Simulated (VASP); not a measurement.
ScAl: equation of state with PBE

The system is ScAl.

```
Sc Al
1.0
     3.37035    0.00000    0.00000
     0.00000    3.37035    0.00000
     0.00000    0.00000    3.37035
Sc Al
1 1
Direct
  0.50000 0.50000 0.50000
  0.00000 0.00000 0.00000
```

The cell comes from a database or a generator and needn't be the stable form of this composition.

```yaml
Program: VASP 6.6.1
Task: equation of state
Functional: PBE
Potentials_or_basis: VASP PAW PBE potentials, release 64 (Sc_sv, Al)
Cutoff: 520 eV
k_mesh: 8 × 8 × 8
Occupations: fermi-dirac, width 0.05 eV
Spin: no spin polarisation
Further_INCAR_settings: ALGO = Normal; EDIFF = 1e-07; NBANDS = 14
```

- Equilibrium volume: 19.32 Å³/atom
- Bulk modulus: 77 GPa
- Pressure derivative of the bulk modulus: 4.0

Energy against volume, from the lowest point:
```
volume (Å³/atom)  energy (meV/atom)
          17.994              24.19
          18.377              11.61
          18.759               3.69
          19.142               0.00
          19.525               0.13
          19.908               3.72
          20.291              10.42
```

All runs of the series together: 120 s on 1 thread of Intel(R) Xeon(R) Platinum 8488C (Sapphire Rapids), on a shared host.
